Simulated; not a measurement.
Debugging a calculation of Ta2Si

The input below was meant for crystalline Ta2Si, with r2SCAN, plane waves and PAW.

```yaml
crystal:
  lattice:
    - [-3.0877629443, 3.0877629443, 2.5236412193]
    - [3.0877629443, -3.0877629443, 2.5236412193]
    - [3.0877629443, 3.0877629443, -2.5236412193]
  atoms:
    - { symbol: Ta, position: [0.66359321, 0.83640679, 0.5] }
    - { symbol: Ta, position: [0.83640679, 0.33640679, 0.17281358] }
    - { symbol: Ta, position: [0.33640679, 0.16359321, 0.5] }
    - { symbol: Ta, position: [0.16359321, 0.66359321, 0.82718642] }
    - { symbol: Si, position: [0.25, 0.25, 0.0] }
    - { symbol: Si, position: [0.75, 0.75, 0.0] }
basis:
  ecutwfc: 500
kpoints:
  mp_grid: { grid: [10, 10, 10] }
hamiltonian:
  xc: scan2
scf:
  occupations: { method: gaussian, width: 0.1 }
output:
  forces: true
  stress: true
  eigenvalues: true
```

Command:

```bash
dft run input.yaml --threads 1 --pin off --max-ram 2560MiB --backend cpu --events-out ev --progress --plain --runs-dir out
```

Output, shortened:

```text
Error: YAML parse error: error: line 18 column 7: hamiltonian.xc: unknown variant `scan2`, expected one of `lda`, `lda-pw`, `pw92`, `pbe`, `pbesol`, `rpbe`, `revpbe`, `blyp`, `pbe0`, `revpbe0`, `b3lyp`, `b3lyp5`, `hse06`, `wpbeh`, `hiss`, `lc_wpbe`, `cam_b3lyp`, `hf`, `r2scan`, `r2scanh`, `r2scan0`, `r2scan50`
  --> <input>:18:7
   |
16 |   mp_grid: { grid: [10, 10, 10] }
17 | hamiltonian:
18 |   xc: scan2
   |       ^ hamiltonian.xc: unknown variant `scan2`, expected one of `lda`, `lda-pw`, `pw92`, `pbe`, `pbesol`, `rpbe`, `revpbe`, `blyp`, `pbe0`, `revpbe0`, `b3lyp`, `b3lyp5`, `hse06`, `wpbeh`, `hiss`, `lc_wpbe`, `cam_b3lyp`, `hf`, `r2scan`, `r2scanh`, `r2scan0`, `r2scan50`
19 | scf:
20 |   occupations: { method: gaussian, width: 0.1 }
   |
```

Task: What is the cause?
A. A total moment locked at a wrong value
B. A functional's name that the program doesn't know
C. A cutoff far under the potentials' need
D. A charge on a gapped cell under fixed occupations
E. Lattice vectors converted from bohr twice

Result: B. The name isn't in the program's list. The cure is a listed name.

Mended input, as a difference:

```diff
 hamiltonian:
-  xc: scan2
+  xc: r2scan
```

With the mended input the run converges and gives a pressure of -0.46 GPa, no gap.

Time of the mended run: 44 s on 1 thread of AMD EPYC 7R43 64-Core Processor (Zen 3) (shared host), peak memory 0.88 GiB.